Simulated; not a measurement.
**Nb$_{2}$CS$_{2}$: do energies and stresses tell the same story?**

Theory: DFT PBE+D3(BJ), scalar-relativistic, plane waves, PAW.

Plane waves to 420 eV, a k mesh through Γ of 12×12×12 on the computed 5-atom cell and Gaussian smearing (0.10 eV); no spin polarisation.

Relaxed cell: R-3m, a = 3.254 Å, b = 3.254 Å, c = 24.992 Å, α = 90.00°, β = 90.00°, γ = 120.00°, 5 atoms in the primitive cell. Whether it is the stable form of this composition wasn't checked.

Energies at zero smearing and pressures from the stress tensor, at volumes with shape and atoms relaxed:
| V (Å³/atom) | E − E(first) (meV/atom) | P (GPa) |
| --- | --- | --- |
| 13.442 | 0.00 | 15.59 |
| 13.900 | -36.43 | 10.07 |
| 14.358 | -58.72 | 5.69 |
| 14.816 | -70.00 | 2.37 |
| 15.275 | -73.12 | -0.02 |
| 15.733 | -70.69 | -1.53 |
| 16.191 | -64.94 | -2.36 |
| 16.802 | -54.87 | -2.73 |

Q: Check P = −dE/dV between neighbouring volumes, and get the bulk modulus from the pressures alone.

A: With 1 eV/Å³ = 160.2 GPa:
| middle V (Å³/atom) | −ΔE/ΔV (GPa) | mean P (GPa) |
| --- | --- | --- |
| 13.671 | 12.737 | 12.828 |
| 14.129 | 7.795 | 7.876 |
| 14.587 | 3.942 | 4.029 |
| 15.045 | 1.091 | 1.178 |
| 15.504 | -0.849 | -0.774 |
| 15.962 | -2.011 | -1.946 |
| 16.497 | -2.640 | -2.543 |

The two differ by 0.10 GPa at most. The mean of two end pressures misses the average over a step by about ΔV² P″/12, up to 0.09 GPa here; with that taken off 0.04 GPa remains, from the smearing term (the stress is the derivative of the free energy), the finite cutoff, the mesh or the relaxation's tolerance. Around V = 15.275 Å³/atom, the two neighbours give B = −V ΔP/ΔV = 15.275 × 3.90 / 0.916 = 65.1 GPa, against B0 = 61.5 GPa from the Birch–Murnaghan fit of the energies, which describes these points poorly (B0' = 12.4).

Wall times with 5 atoms in the input, where recorded: PBE+D3(BJ) cell relaxation, 59 s on one thread of Intel Xeon Platinum 8488C (Sapphire Rapids); PBE+D3(BJ) single point, 1.7 min on one thread (processor not recorded); PBE+D3(BJ) fixed-volume relaxation (7 runs), 1.8 to 2.2 min each on one thread (processor not recorded). Each time covers all that its run computed. Some hosts were shared, and the program was a development build.
